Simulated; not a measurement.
# F interstitial in K2S

What does a F interstitial cost in K2S, and how do its neighbours move? It is set in a cell of 48 host atoms, in the charges 0, -1.

Computed with an electronic-structure code (DFT PBE, scalar-relativistic, plane waves, PAW, unless a step's input says otherwise).

**Measured values to compare with.**

A printed reference work, textbook reports, for a bulk crystal of K2S: lattice constant a 7.406 Å.

The results are compared with them further down.

## 1. Starting point

Symmetry: Fm-3m, No. 225, cubic system. The conventional cell has a = 7.414 Å, b = 7.414 Å, c = 7.414 Å, α = 90.00°, β = 90.00°, γ = 90.00°. K (site symmetry -43m) is surrounded by 4 S at 3.21 Å. S (site symmetry m-3m) has 8 K at 3.21 Å as nearest neighbours.

Structure file:

```
K S
1.0
     0.00000    3.70694    3.70694
     3.70694    0.00000    3.70694
     3.70694    3.70694    0.00000
K S
2 1
Direct
  0.75000 0.75000 0.75000
  0.25000 0.25000 0.25000
  0.00000 0.00000 0.00000
```

Source of the structure: the Materials Project (structure only).

## 2. Quick check of gap, pressure and forces

input.yaml reads:

```yaml
crystal:
  lattice:
    - [0.0, 3.7069394613, 3.7069394613]
    - [3.7069394613, 0.0, 3.7069394613]
    - [3.7069394613, 3.7069394613, 0.0]
  atoms:
    - { symbol: K, position: [0.75, 0.75, 0.75] }
    - { symbol: K, position: [0.25, 0.25, 0.25] }
    - { symbol: S, position: [0.0, 0.0, 0.0] }
basis:
  ecutwfc: 420
kpoints:
  mp_grid: { grid: [4, 4, 4] }
hamiltonian:
  xc: pbe
scf:
  occupations: { method: gaussian, width: 0.1 }
output:
  forces: true
  stress: true
  eigenvalues: true
```

Run with:

```console
dft run input.yaml --threads 4 --pin off --max-ram 6144MiB --backend cpu --events-out ev --progress --plain --runs-dir out
```

Standard output, shortened:

```text
Warning: RAYON_NUM_THREADS=4 ignored (pool sized by the plan → 4); use --threads N
[...]
Pseudopotentials: kind: paw
Pseudopotential: K, paw, valence charge 9, recommended cutoff 420 eV (normal), K.paw
Pseudopotential: S, paw, valence charge 6, recommended cutoff 420 eV (normal), S.paw
Functional definition: PBE
[...]
Crystal: 3 atoms, lattice volume = 101.877 Å³
Basis set: ecut = 420 eV, 1989 PW (Γ), exchange–correlation on 72×72×72 points (8 copies of the dense FFT grid, shifted against one another)
Bands: 16, of which v1, the nominal top of the filled ones, is band 12 counted from 1 (11 counted from 0)
Symmetry: 48 space group operations
Space group: Fm-3m (ITA 225), of the structure as read, at distance tolerance 4.7e-5 Å
[...]
SCF converged after 7 iterations
Free energy (F): -3980.856811 eV
[...]
E sigma→0 (E₀):  -3980.856811 eV
Fermi energy:    3.782300 eV
[...]
--- Forces (eV/Å), atoms counted from 1 ---
  atom   1  K      0.00000000    -0.00000000     0.00000000
  atom   2  K      0.00000000    -0.00000000     0.00000000
  atom   3  S     -0.00000000     0.00000000     0.00000000
[...]
--- Stress (GPa, compression-positive) ---
        0.376467       0.000000      -0.000000
        0.000000       0.376467      -0.000000
        0.000000      -0.000000       0.376467
  P = ⅓ Tr σ = 0.3765 GPa (3.765 kbar)
--- Band table (eV; the first three rows and the last of 8) ---
  k-point 0: bands = ["-26.6319", "-26.5508", "-10.2250", "-10.2250", "-10.2250", "-9.9900", "-9.9900", "-9.9900", "-7.0173", "2.3991", "2.3991", "2.3991", "4.9645", "8.0549", "8.0549", "10.0412"]
[...]
```

It took 0.41 s on 4 threads of Arm Neoverse V1, shared host; peak memory 0.32 GiB.

The probe gives pressure 0.4 GPa, largest force 0.00 eV/Å, gap on this mesh 2.37 eV. The gap decides the next run's mesh: 6×6×6 points and a smearing of 0.02 eV.

## 3. Full relaxation

input.yaml, as its differences from that of step 2:

```diff
@@ -12,3 +12,3 @@
 kpoints:
-  mp_grid: { grid: [4, 4, 4] }
+  mp_grid: { grid: [6, 6, 6] }
 hamiltonian:
@@ -16,3 +16,3 @@
 scf:
-  occupations: { method: gaussian, width: 0.1 }
+  occupations: { method: gaussian, width: 0.02 }
 output:
@@ -21 +21,10 @@
   eigenvalues: true
+  write_density: true
+  write_potential: true
+  elf: true
+  volumetric_format: npy
+relax:
+  adjacent_minimum: "off"
+  f_tol: 0.005
+  max_steps: 80
+  cell: { stress_tol: 0.05 }
```

Run with:

```console
dft run input.yaml --threads 4 --pin off --max-ram 6144MiB --backend cpu --events-out ev --progress --plain --runs-dir out
```

Standard output:

```text
Warning: RAYON_NUM_THREADS=4 ignored (pool sized by the plan → 4); use --threads N
Engine: dft, aarch64-unknown-linux-gnu
[... 4 set-up lines as earlier in the session ...]
  parameter kappa = 0.804
  parameter beta = 0.06672455060314922
  exchange = pbe_x(kappa = kappa, mu = beta*pi^2/3)
  correlation = pbe_c(beta = beta)
Crystal: 3 atoms, lattice volume = 101.877 Å³
Basis set: ecut = 420 eV, 1989 PW (Γ), exchange–correlation on 72×72×72 points (8 copies of the dense FFT grid, shifted against one another)
Bands: 16, of which v1, the nominal top of the filled ones, is band 12 counted from 1 (11 counted from 0)
[... 2 set-up lines as earlier in the session ...]
k-points: 16 of 216
Non-local potential: K, projectors of the file, l = 0: 3, l = 1: 2, l = 2: 2
Non-local potential: S, projectors of the file, l = 0: 2, l = 1: 2, l = 2: 2
PAW form: soft (Blöchl's): semilocal exchange-correlation on the pseudo side does not see the compensation charge
PAW one-centre angular grid: K, 110 points (default); XC on 64 Gauss nodes
PAW one-centre angular grid: S, 110 points (default); XC on 64 Gauss nodes
Initial density: superposition of atomic densities (neutral atoms: chi_scale 0, normalization atom), corrected by the library's trained network
Initial wavefunctions: pseudopotential atomic-orbital guess
Functional: x = pbe(κ = 0.804, μ = 0.2195149727645171), c = pbe(β = 0.06672455060314922)
SCF iter   1: F=—  HF=-3980.858314 eV  |F-HF|=—  |Δ(HF+E_count)|=         —  Δρ=5.83e-4  dr2=7.53e-4  ethr=1.77e-3  ⟨swp⟩=6.3  Hψ=1496  notcnv=0
preconditioner: auto → none  [insulator: Δε(μ)=2.390 eV  Ē_g=14.036 eV  σ=0.020 eV  W_gap=1.00  n_scr=14 (ndim 8)  ℏωp=16.5 eV  f_vac=0.137  D(μ)=0.00/eV (n_scr^D=0)  ε∞_Penn≈2.4]
SCF iter   2: F=—  HF=-3980.857211 eV  |F-HF|=—  |Δ(HF+E_count)|=   1.10e-3  Δρ=4.64e-4  dr2=3.74e-4  ethr=3.14e-6  ⟨swp⟩=2.3  Hψ=631  notcnv=0
SCF iter   3: F=—  HF=-3980.857124 eV  |F-HF|=—  |Δ(HF+E_count)|=   8.71e-5  Δρ=1.45e-4  dr2=1.97e-5  ethr=1.56e-6  ⟨swp⟩=2.0  Hψ=318  notcnv=0
SCF iter   4: F=—  HF=-3980.857123 eV  |F-HF|=—  |Δ(HF+E_count)|=   1.26e-6  Δρ=9.40e-5  dr2=1.25e-5  ethr=8.22e-8  ⟨swp⟩=3.0  Hψ=470  notcnv=0
SCF iter   5: F=—  HF=-3980.857120 eV  |F-HF|=—  |Δ(HF+E_count)|=   2.96e-6  Δρ=4.19e-5  dr2=2.32e-6  ethr=5.23e-8  ⟨swp⟩=2.0  Hψ=293  notcnv=0
SCF iter   6: F=-3980.857119 eV  HF=-3980.857119 eV  |F-HF|=7.89e-9  |Δ(HF+E_count)|=   6.26e-7  Δρ=3.30e-6  dr2=1.14e-8  ethr=4.17e-10  ⟨swp⟩=6.1  Hψ=1467  notcnv=0
SCF 1 converged in 6 iterations: F = -3980.857119 eV  dr2 = 1.14e-8
relax step   1: F+E_penalty+E_count = -3980.85711945 eV  Δ(F+E_penalty+E_count) = +0.000e0 eV  max|allowed force component| = 1.696e-17 eV/Å  Δτ_max = 0.0000 Å  P = +0.377 GPa  Ω = 101.877 Å³  (6 SCF iters, dr2 threshold 1.00e-7 eV, accepted)
[... 10 lines left out ...]
relax step   2: F+E_penalty+E_count = -3980.85899022 eV  Δ(F+E_penalty+E_count) = -1.871e-3 eV  max|allowed force component| = 5.204e-17 eV/Å  Δτ_max = 0.0000 Å  P = +0.165 GPa  Ω = 102.992 Å³  energy of the carried Pulay correction = -8.933e-6 eV  (4 SCF iters, dr2 threshold 3.00e-7 eV, accepted)
[... 20 lines left out ...]
relax step   4: F+E_penalty+E_count = -3980.85946786 eV  Δ(F+E_penalty+E_count) = -1.537e-5 eV  max|allowed force component| = 3.624e-17 eV/Å  Δτ_max = 0.0000 Å  P = +0.006 GPa  Ω = 103.877 Å³  stress off target by 5.80e-3 GPa  SCF on the basis re-selected at this cell (its energy is not comparable with the rows above)  (6 SCF iters)
[... 1 line left out ...]
SCF converged after 6 iterations
Free energy (F): -3980.859468 eV
Harris-Foulkes:  -3980.859468 eV  (|F-HF|=1.36e-11)
Internal energy: -3980.859468 eV  (E = F + TS)
E sigma→0 (E₀):  -3980.859468 eV
Fermi energy:    3.633046 eV
--- Per-component energies (eV) ---
  E_band       = -231.007045
  E_kinetic    = 615.476449
  E_local      = -1389.513603  (includes V_loc(G=0)·N_el)
  E_nonlocal   = 53.676361
  E_hartree    = 485.278765
  E_xc         = -368.442622
  E_vxc        = -418.493347  (∫ρ·V_xc dr)
  E_paw        = -2163.974036  (= ΣΔE_a)
  E_vpaw       = -62.710425  (= ΣTr[D̂ρ^β])
  E_aug_tail   = -0.000005  (compensation charges beyond the density's cutoff)
  E_ewald      = -1213.360778
  E_smearing   = -0.000000  (= −TS)
  E_closure    = 0.000000  (closes the sum)
  Σ components = -3980.859468   (vs F -3980.859468, Δ=0.00e0)
--- Forces (eV/Å), atoms counted from 1 ---
  atom   1  K     -0.00000000    -0.00000000    -0.00000000
  atom   2  K      0.00000000     0.00000000     0.00000000
  atom   3  S     -0.00000000     0.00000000    -0.00000000
  max |Σ_I F_I| component: 9.25e-18 eV/Å
--- Stress (GPa, compression-positive) ---
        0.005803      -0.000000      -0.000000
       -0.000000       0.005803      -0.000000
       -0.000000      -0.000000       0.005803
  P = ⅓ Tr σ = 0.0058 GPa (0.058 kbar)
--- Band table (eV; the first three rows and the last of 16) ---
  k-point 0: bands = ["-26.7896", "-26.7146", "-10.3767", "-10.3767", "-10.3767", "-10.1540", "-10.1540", "-10.1540", "-7.1229", "2.2953", "2.2953", "2.2953", "4.7944", "7.9290", "7.9290", "9.8537"]
  k-point 1: bands = ["-26.7844", "-26.7195", "-10.3707", "-10.3636", "-10.3636", "-10.1922", "-10.1707", "-10.1707", "-7.0754", "2.1205", "2.3247", "2.3247", "5.3306", "7.9641", "7.9641", "9.3096"]
  k-point 2: bands = ["-26.7702", "-26.7328", "-10.3618", "-10.3266", "-10.3266", "-10.2618", "-10.2150", "-10.2150", "-6.9856", "1.9224", "2.3839", "2.3839", "6.3376", "8.1158", "8.1158", "8.3233"]
  k-point 15: bands = ["-26.7571", "-26.7447", "-10.5438", "-10.4505", "-10.3570", "-10.2006", "-10.1128", "-10.0981", "-6.8996", "1.9249", "2.2841", "2.4598", "6.1280", "7.9243", "8.4862", "9.3141"]
--- Relaxed structure (3 steps of the walk, 3 accepted, 1 SCFs on fresh bases) ---
  F+E_penalty+E_count = -3980.85946786 eV   max|allowed force component| = 3.624e-17 eV/Å   (the final SCF, on the basis selected at the relaxed cell)
  cell:  # Å, volume = 103.8770 Å³
    - [3.821529024671692e-34, 3.731038564739001, 3.731038564739001]
    - [3.731038564739001, -1.0190744065791179e-34, 3.731038564739001]
    - [3.731038564739001, 3.731038564739001, 4.331066227961251e-34]
  atoms:
    - { symbol: K, position: [0.75, 0.75, 0.75] }
    - { symbol: K, position: [0.25, 0.25, 0.25] }
    - { symbol: S, position: [3.765815065006815e-35, -3.1705005876644206e-35, -4.866244856457908e-35] }
```

Run time: 2.2 s. Hardware: 4 threads of Arm Neoverse V1, shared host; peak memory 0.37 GiB.

Step by step:

```
step  E - E(step 1) (eV/cell)  largest force component (eV/Å)  pressure (GPa)  volume (Å³)
   1                   0.0000                          0.0000            0.38       101.88
   2                  -0.0019                          0.0000            0.16       102.99
   3                  -0.0023                          0.0000            0.01       103.88
   4                  -0.0023                          0.0000            0.01       103.88
```

Step 1 is the start. Step 4 repeats the geometry before it on a plane-wave basis chosen anew for that cell, so its energy need not be comparable with the rows above.

Lengths and angles in the start's conventional setting:

|  | before | after | change |
| --- | --- | --- | --- |
| a (Å) | 7.414 | 7.462 | +0.7 % |
| b (Å) | 7.414 | 7.462 | +0.7 % |
| c (Å) | 7.414 | 7.462 | +0.7 % |
| volume (Å³/atom) | 33.96 | 34.63 | +2.0 % |
| shortest distance (Å) | 3.210 | 3.231 | +0.7 % |
| space group (0.01 Å) | Fm-3m | Fm-3m | same |

The run keeps the 48 symmetry operations of the start, so it could not have lowered the symmetry.

Axes a, b and c in the maps are those of this run's conventional cell (a, b, c = 7.462, 7.462, 7.462 Å).

Density in a lattice plane of the grid's cell (edges 7.46 and 7.46 Å, at 0.250 of the third edge), which holds K.

Values in e/Å³, 12 rows by 12 columns:
```
0.04 0.04 0.07 0.13 0.07 0.04 0.04 0.04 0.07 0.13 0.07 0.04
0.02 0.07 0.82 2.21 0.82 0.07 0.02 0.07 0.82 2.21 0.82 0.07
0.02 0.13 2.21 4.21 2.21 0.13 0.02 0.13 2.21 4.21 2.21 0.13
0.02 0.07 0.82 2.21 0.82 0.07 0.02 0.07 0.82 2.21 0.82 0.07
0.04 0.04 0.07 0.13 0.07 0.04 0.04 0.04 0.07 0.13 0.07 0.04
0.05 0.04 0.02 0.02 0.02 0.04 0.05 0.04 0.02 0.02 0.02 0.04
0.04 0.04 0.07 0.13 0.07 0.04 0.04 0.04 0.07 0.13 0.07 0.04
0.02 0.07 0.82 2.21 0.82 0.07 0.02 0.07 0.82 2.21 0.82 0.07
0.02 0.13 2.21 4.21 2.21 0.13 0.02 0.13 2.21 4.21 2.21 0.13
0.02 0.07 0.82 2.21 0.82 0.07 0.02 0.07 0.82 2.21 0.82 0.07
0.04 0.04 0.07 0.13 0.07 0.04 0.04 0.04 0.07 0.13 0.07 0.04
0.05 0.04 0.02 0.02 0.02 0.04 0.05 0.04 0.02 0.02 0.02 0.04
```
Columns run along the first of these edges and rows up along the second, over one cell in 12 and 12 even steps from the bottom left corner. Atoms in the plane (fractional): K at (0.25, 0.75), K at (0.75, 0.25), K at (0.25, 0.25), K at (0.75, 0.75).

ELF in the same plane.

Ten even steps from ' ' (0.01) to '@' (0.87):
```
++==..              ..==++==..              ..==
::..    ::==++==::    ..::..    ::==++==::    ..
      --%%@@@@@@%%--          --%%@@@@@@%%--    
    ..##@@@@@@@@@@##::      ..##@@@@@@@@@@##::  
    --%%@@%%**%%@@%%--      --%%@@%%**%%@@%%--  
    ::##@@@@@@@@@@##..      ::##@@@@@@@@@@##..  
      --%%@@@@@@%%--          --%%@@@@@@%%--    
::..    ::==++==::    ..::..    ::==++==::    ..
++==..              ..==++==..              ..==
**++--..          ..--++**++--..          ..--++
++==..              ..==++==..              ..==
::..    ::==++==::    ..::..    ::==++==::    ..
      --%%@@@@@@%%--          --%%@@@@@@%%--    
    ..##@@@@@@@@@@##::      ..##@@@@@@@@@@##::  
    --%%@@%%**%%@@%%--      --%%@@%%**%%@@%%--  
    ::##@@@@@@@@@@##..      ::##@@@@@@@@@@##..  
      --%%@@@@@@%%--          --%%@@@@@@%%--    
::..    ::==++==::    ..::..    ::==++==::    ..
++==..              ..==++==..              ..==
**++--..          ..--++**++--..          ..--++
```
Columns run along the first of these edges and rows up along the second, over one cell in 24 and 20 even steps from the bottom left corner. Atoms in the plane (fractional): K at (0.25, 0.75), K at (0.75, 0.25), K at (0.25, 0.25), K at (0.75, 0.75).

Both are smooth fields of the valence electrons: close to the nuclei they are not physical.

Maxima of ELF outside the ion cores: 0.87 in the shell around S, 0.9 Å from S.

## 4. Changing settings: ecutwfc 600 eV, ecutrho_ratio 8, scf.algorithm density_mixing

input.yaml reads:

```yaml
crystal:
  lattice:
    - [0.0, 3.7310385647, 3.7310385647]
    - [3.7310385647, 0.0, 3.7310385647]
    - [3.7310385647, 3.7310385647, 0.0]
  atoms:
    - { symbol: K, position: [0.75, 0.75, 0.75] }
    - { symbol: K, position: [0.25, 0.25, 0.25] }
    - { symbol: S, position: [0.0, 0.0, 0.0] }
basis:
  ecutwfc: "600 eV"
  ecutrho_ratio: 8
kpoints:
  mp_grid: { grid: [6, 6, 6] }
hamiltonian:
  xc: pbe
scf:
  occupations: { method: gaussian, width: 0.02 }
  algorithm: density_mixing
output:
  forces: true
  eigenvalues: true
  stress: true
```

Run with:

```console
dft run input.yaml --threads 4 --pin off --max-ram 6144MiB --backend cpu --events-out ev --progress --plain --runs-dir out
```

Standard output:

```text
Warning: RAYON_NUM_THREADS=4 ignored (pool sized by the plan → 4); use --threads N
[... 9 set-up lines as earlier in the session ...]
Crystal: 3 atoms, lattice volume = 103.877 Å³
Basis set: ecut = 600 eV, 3479 PW (Γ), exchange–correlation on 120×120×120 points (8 copies of the dense FFT grid, shifted against one another)
Bands: 16, of which v1, the nominal top of the filled ones, is band 12 counted from 1 (11 counted from 0)
[... 2 set-up lines as earlier in the session ...]
k-points: 16 of 216
[... 8 set-up lines as earlier in the session ...]
SCF iter   1: F=—  HF=-3980.860916 eV  |F-HF|=—  |Δ(HF+E_count)|=         —  Δρ=5.69e-4  dr2=6.97e-4  ethr=1.77e-3  ⟨swp⟩=6.2  Hψ=1489  notcnv=0
preconditioner: auto → none  [insulator: Δε(μ)=2.339 eV  Ē_g=14.011 eV  σ=0.020 eV  W_gap=1.00  n_scr=14 (ndim 8)  ℏωp=16.3 eV  f_vac=0.141  D(μ)=0.00/eV (n_scr^D=0)  ε∞_Penn≈2.4]
SCF iter   2: F=—  HF=-3980.859825 eV  |F-HF|=—  |Δ(HF+E_count)|=   1.09e-3  Δρ=4.67e-4  dr2=3.77e-4  ethr=2.91e-6  ⟨swp⟩=2.0  Hψ=635  notcnv=0
SCF iter   3: F=—  HF=-3980.859745 eV  |F-HF|=—  |Δ(HF+E_count)|=   8.02e-5  Δρ=1.55e-4  dr2=2.09e-5  ethr=1.57e-6  ⟨swp⟩=2.0  Hψ=316  notcnv=0
SCF iter   4: F=—  HF=-3980.859832 eV  |F-HF|=—  |Δ(HF+E_count)|=   8.75e-5  Δρ=9.62e-5  dr2=1.29e-5  ethr=8.70e-8  ⟨swp⟩=3.0  Hψ=486  notcnv=0
SCF iter   5: F=—  HF=-3980.859829 eV  |F-HF|=—  |Δ(HF+E_count)|=   3.01e-6  Δρ=4.63e-5  dr2=2.87e-6  ethr=5.39e-8  ⟨swp⟩=2.0  Hψ=288  notcnv=0
SCF iter   6: F=-3980.859828 eV  HF=-3980.859828 eV  |F-HF|=4.90e-8  |Δ(HF+E_count)|=   7.65e-7  Δρ=7.62e-6  dr2=6.89e-8  ethr=4.17e-10  ⟨swp⟩=3.0  Hψ=1018  notcnv=0
SCF 1 converged in 6 iterations: F = -3980.859828 eV  dr2 = 6.89e-8
SCF converged after 6 iterations
Free energy (F): -3980.859828 eV
Harris-Foulkes:  -3980.859828 eV  (|F-HF|=4.90e-8)
Internal energy: -3980.859828 eV  (E = F + TS)
E sigma→0 (E₀):  -3980.859828 eV
Fermi energy:    3.632906 eV
--- Per-component energies (eV) ---
  E_band       = -231.007925
  E_kinetic    = 615.477593
  E_local      = -1389.517213  (includes V_loc(G=0)·N_el)
  E_nonlocal   = 53.678912
  E_hartree    = 485.278672
  E_xc         = -368.442472
  E_vxc        = -418.493995  (∫ρ·V_xc dr)
  E_paw        = -2163.974541  (= ΣΔE_a)
  E_vpaw       = -62.711677  (= ΣTr[D̂ρ^β])
  E_aug_tail   = 0.000000  (compensation charges beyond the density's cutoff)
  E_ewald      = -1213.360778
  E_smearing   = -0.000000  (= −TS)
  E_closure    = -0.000000  (closes the sum)
  Σ components = -3980.859828   (vs F -3980.859828, Δ=0.00e0)
--- Forces (eV/Å), atoms counted from 1 ---
  atom   1  K      0.00000000     0.00000000     0.00000000
  atom   2  K      0.00000000    -0.00000000     0.00000000
  atom   3  S     -0.00000000     0.00000000     0.00000000
  max |Σ_I F_I| component: 9.25e-18 eV/Å
--- Stress (GPa, compression-positive) ---
        0.005349      -0.000000      -0.000000
        0.000000       0.005349       0.000000
       -0.000000       0.000000       0.005349
  P = ⅓ Tr σ = 0.0053 GPa (0.053 kbar)
--- Band table (eV; the first three rows and the last of 16) ---
  k-point 0: bands = ["-26.7897", "-26.7147", "-10.3766", "-10.3766", "-10.3766", "-10.1539", "-10.1539", "-10.1539", "-7.1233", "2.2951", "2.2951", "2.2951", "4.7943", "7.9289", "7.9289", "9.8537"]
  k-point 1: bands = ["-26.7844", "-26.7195", "-10.3706", "-10.3635", "-10.3635", "-10.1921", "-10.1706", "-10.1706", "-7.0757", "2.1203", "2.3245", "2.3245", "5.3305", "7.9640", "7.9640", "9.3095"]
  k-point 2: bands = ["-26.7703", "-26.7328", "-10.3617", "-10.3265", "-10.3265", "-10.2617", "-10.2149", "-10.2149", "-6.9860", "1.9222", "2.3837", "2.3837", "6.3375", "8.1157", "8.1157", "8.3232"]
  k-point 15: bands = ["-26.7572", "-26.7447", "-10.5437", "-10.4504", "-10.3569", "-10.2005", "-10.1127", "-10.0980", "-6.8999", "1.9247", "2.2839", "2.4596", "6.1280", "7.9242", "8.4861", "9.3140"]
```

Run time: 0.88 s. Hardware: 4 threads of Arm Neoverse V1, shared host; peak memory 0.52 GiB.

```
    run     ending  energy change  pressure (GPa)  gap (eV)  force (eV/Å)  cycles    time
 step 3  converged              0             0.0      2.32          0.00       -   2.2 s
variant  converged  -0.1 meV/atom             0.0      2.32          0.00       6  0.88 s
```

Changing the cutoff, numerical grids and solver leaves the energy as it was (-0.1 meV/atom).

## 5. Seeking the band edges of the host

input.yaml reads:

```yaml
crystal:
  lattice:
    - [0.0, 3.7310385647, 3.7310385647]
    - [3.7310385647, 0.0, 3.7310385647]
    - [3.7310385647, 3.7310385647, 0.0]
  atoms:
    - { symbol: K, position: [0.75, 0.75, 0.75] }
    - { symbol: K, position: [0.25, 0.25, 0.25] }
    - { symbol: S, position: [0.0, 0.0, 0.0] }
basis:
  ecutwfc: 420
  xc_grid: 2
kpoints:
  mp_grid: { grid: [6, 6, 6] }
  band_path: { path: [VBM, CBM], npoints: 2 }
hamiltonian:
  xc: pbe
scf:
  occupations: { method: gaussian, width: 0.01 }
output:
  forces: true
  stress: true
  eigenvalues: true
```

Run with:

```console
dft run input.yaml --threads 4 --pin off --max-ram 6144MiB --backend cpu --events-out ev --progress --plain --runs-dir out
```

Standard output, shortened:

```text
[...]
SCF converged after 6 iterations
Free energy (F): -3980.859468 eV
[...]
E sigma→0 (E₀):  -3980.859468 eV
Fermi energy:    3.632884 eV
[...]
--- Forces (eV/Å), atoms counted from 1 ---
  atom   1  K      0.00000000    -0.00000000     0.00000000
  atom   2  K      0.00000000    -0.00000000     0.00000000
  atom   3  S     -0.00000000     0.00000000     0.00000000
[...]
--- Stress (GPa, compression-positive) ---
        0.005727       0.000000       0.000000
        0.000000       0.005727      -0.000000
        0.000000       0.000000       0.005727
  P = ⅓ Tr σ = 0.0057 GPa (0.057 kbar)
--- Band table (eV; the first three rows and the last of 16) ---
  k-point 0: bands = ["-26.7896", "-26.7146", "-10.3767", "-10.3767", "-10.3767", "-10.1540", "-10.1540", "-10.1540", "-7.1231", "2.2952", "2.2952", "2.2952", "4.7944", "7.9290", "7.9290", "9.8537"]
[...]
```

It took 1.3 s on 4 threads of Arm Neoverse V1, shared host; peak memory 0.34 GiB.

bands.tsv puts the valence top at k = (0.000, 0.500, 0.500) and the conduction bottom at (0.000, 0.000, 0.000) (fractions of the reciprocal vectors), 2.323 eV apart.

[end of part 1 of 4]
